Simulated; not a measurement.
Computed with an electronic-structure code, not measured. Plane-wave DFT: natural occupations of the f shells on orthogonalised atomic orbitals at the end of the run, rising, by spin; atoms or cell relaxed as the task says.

```
cell
1.0
     0.0000   -6.6449    0.0000
     6.6449    0.0000    0.0000
    -3.3225    3.3225    9.0224
Ce Hf Si O
1 5 6 24
Direct
  0.0000 0.0000 0.0000
  0.6661 0.6661 0.3321
  0.3339 0.3339 0.6679
  0.5853 0.0853 0.1706
  0.2500 0.7500 0.5000
  0.9147 0.4147 0.8294
  0.0841 0.5841 0.1683
  0.7500 0.2500 0.5000
  0.4159 0.9159 0.8317
  0.1701 0.1701 0.3401
  0.8299 0.8299 0.6599
  0.5000 0.5000 0.0000
  0.6237 0.4396 0.8791
  0.3161 0.1178 0.2356
  0.9565 0.7710 0.5420
  0.0230 0.6845 0.0460
  0.6904 0.3760 0.3807
  0.3564 0.0406 0.7129
  0.0230 0.3615 0.0460
  0.6904 0.0048 0.3807
  0.3564 0.6723 0.7129
  0.9196 0.1178 0.2356
  0.5855 0.7710 0.5420
  0.2554 0.4396 0.8791
  0.5604 0.3763 0.1209
  0.2290 0.0435 0.4580
  0.8822 0.6839 0.7644
  0.9594 0.6436 0.2871
  0.6240 0.3096 0.6193
  0.3155 0.9770 0.9540
  0.3277 0.6436 0.2871
  0.9952 0.3096 0.6193
  0.6385 0.9770 0.9540
  0.2290 0.4145 0.4580
  0.8822 0.0804 0.7644
  0.5604 0.7446 0.1209
```

Starting moments (μB): Ce 1; others 0.

- cell charge: 0 e
- spin: collinear
- scf start: searched state
- lower state search: off
- functional: PBE
- wave cutoff: 420 eV
- k mesh: 2, 2, 2
- k shift: 0, 0, 0 mesh steps
- gaussian smearing: 0.02 eV
- task: relax atoms

```json
{"hubbard element": "Ce", "hubbard shell": "f", "hubbard u eff (eV)": "5"}
```

Question: How are the f shells occupied at the end?

Answer: 

| shell atom | shell element | shell spin | shell occupation 1 (e) | shell occupation 2 (e) | shell occupation 3 (e) | shell occupation 4 (e) | shell occupation 5 (e) | shell occupation 6 (e) | shell occupation 7 (e) |
| --- | --- | --- | --- | --- | --- | --- | --- | --- | --- |
| 1 | Ce | up | 0.02 | 0.03 | 0.04 | 0.05 | 0.05 | 0.07 | 0.07 |
| 1 | Ce | down | 0.02 | 0.03 | 0.04 | 0.05 | 0.05 | 0.07 | 0.07 |

Caveats: a moment set at the start was lost; open f or d shells may hold a state above the lowest; the supercell is small; a known weakness of the program can leave open 4f or 5f shells on a higher state.

Run times: 6 timed runs behind this needed 5.3 s to 1.7 min of wall time each (median 12 s), on 8 threads of Arm Neoverse V1. Of these: PBE single point (36 atoms), 5.3 s; PBE cell relaxation (2 runs, 12 atoms), 6.8 to 13 s each; PBE+U relaxation (36 atoms), 54 s; PBE phonon run, 1.7 min. Launch command: `dft run input.yaml --threads 8 --pin off --max-ram 16384MiB --backend cpu --events-out ev --progress --plain --runs-dir out`. Each time covers all that its run computed. The hosts were shared, and the program was a development build.
